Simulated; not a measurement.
## La2O3-type Th2N3

**What was measured.** A measured cell of trigonal Th2N3 (space group P-3m1) at 298 K, from the Crystallography Open Database (2012, doi:10.1021/ic300025b), has a, c = 3.885, 6.185 Å and 16.17 Å³/atom.

Method: r²SCAN, scalar-relativistic; no spin polarisation; PAW, 500 eV, 8×8×6 k-mesh, Gaussian smearing of 0.05 eV; PAW files: the program's generated set soft_2.

```
Th N
1.0
     3.90992    0.00000    0.00000
    -1.95496    3.38609    0.00000
     0.00000    0.00000    6.14298
Th N
2 3
Cartesian
  0.0000 2.2574 1.5307
  1.9550 1.1287 4.6122
  0.0000 0.0000 0.0000
  0.0000 2.2574 3.9420
  1.9550 1.1287 2.2009
```

The start was a prototype's sites filled with these elements; the Crystallography Open Database holds the compound in this structure.

The cell above was scaled in volume, and shape and atoms were relaxed at each volume within its symmetry. Energies are counted from the cell above.

Cell and atoms are those of this level's equilibrium.

| V (Å³/atom) | ΔE (meV/atom) | P (GPa) |
| --- | --- | --- |
| 15.62 | 13.0 | 6.7 |
| 15.94 | 3.1 | 3.2 |
| 16.27 | 0.0 | 0.0 |
| 16.59 | 3.0 | -2.9 |
| 16.92 | 11.6 | -5.5 |
| 17.40 | 33.7 | -8.9 |

Problem. What do the points give for the equilibrium volume, the bulk modulus and its pressure derivative (third-order Birch–Murnaghan)?

Solution. V0 = 16.26 Å³/atom, B0 = 151 GPa, B0′ = 4.1.

B0·V0 = 151.0 GPa × 16.26 Å³ = 15.33 eV/atom sets the scale: near the minimum ΔE ≈ ½ B0 V0 x², with x = V/V0 − 1, and a pressure of 1.5 GPa squeezes the volume by about 1 %. At the ends of the curve: x = −4.0 % predicts 12.1 meV/atom and the run gives 13.0; x = +7.0 % predicts 37.8 meV/atom and the run gives 33.7. Compression costs more and expansion less than the parabola says, since the crystal stiffens as it shrinks; B0′ measures that.

**Against experiment.** r²SCAN gives 3.910, 6.143 Å and 16.27 Å³/atom, +0.6 % in volume (+0.2 % in length) from the database's cell. The axes miss by +0.6 %, −0.7 %, so errors cancel in the volume. 

No spin–orbit coupling, a notable omission for heavy elements. The cell is a metal with an odd number of electrons, and spin polarisation wasn't tried.

Wall time of the runs with 5 atoms in the input, where recorded: r2SCAN single point, 19 s; r2SCAN fixed-volume relaxation (5 runs), 18 to 24 s each. They ran on 8 threads (processor not recorded). The times give a sense of scale, and aren't a controlled comparison. The program was a development build.
